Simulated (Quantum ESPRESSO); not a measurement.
Write the native input for Quantum ESPRESSO 7.5 that does the following.

- Task: single point
- Functional: PBE0
- Potentials or basis: SG15 PBE 1.2
- Cutoff: 952 eV
- Density cutoff: 3810 eV
- k mesh: 6 × 6 × 6
- Occupations: fixed
- Spin: no spin polarisation
- q mesh for exact exchange: 6 × 6 × 6
- Cutoff for exact exchange: 1904.8 eV
- Mixing beta: 0.5
- Most SCF iterations: 120
- SCF threshold: 1e-07 Ry

Crystal: MgSe.

```
Se Mg
1.0
     0.00000    2.72550    2.72550
     2.72550    0.00000    2.72550
     2.72550    2.72550    0.00000
Se Mg
1 1
Direct
  0.50000 0.50000 0.50000
  0.00000 0.00000 0.00000
```

One way to write it, as run:

pw.in

```
&CONTROL
  calculation = 'scf'
  prefix = 'pwscf'
  outdir = './tmp'
  pseudo_dir = './pseudo'
  tprnfor = .true.
  disk_io = 'nowf'
/
&SYSTEM
  ibrav = 0
  nat = 2
  ntyp = 2
  ecutwfc = 70
  nbnd = 12
  input_dft = 'pbe0'
  occupations = 'fixed'
  nqx1 = 6
  nqx2 = 6
  nqx3 = 6
  ecutfock = 140
/
&ELECTRONS
  conv_thr = 1d-07
  electron_maxstep = 120
  mixing_beta = 0.5
  adaptive_thr = .true.
/
ATOMIC_SPECIES
Se    78.9710 Se_ONCV_PBE-1.2.upf
Mg    24.3050 Mg_ONCV_PBE-1.2.upf
CELL_PARAMETERS angstrom
   0.0000000000    2.7255000000    2.7255000000
   2.7255000000    0.0000000000    2.7255000000
   2.7255000000    2.7255000000    0.0000000000
ATOMIC_POSITIONS crystal
Se     0.5000000000    0.5000000000    0.5000000000
Mg     0.0000000000    0.0000000000    0.0000000000
K_POINTS automatic
6 6 6 0 0 0
```

Potentials or basis: SG15 PBE 1.2.

Run with:

```console
$ OMP_NUM_THREADS=1 mpirun -n 4 pw.x -nk 4 -in pw.in > pw.out
```

It gave:

The band gap on the k mesh is 3.29 eV, indirect (least direct gap 4.17 eV).

Run time: 9.8 min on 4 MPI ranks on Arm Neoverse N1 (shared host), peak memory 3.5 GiB a rank.
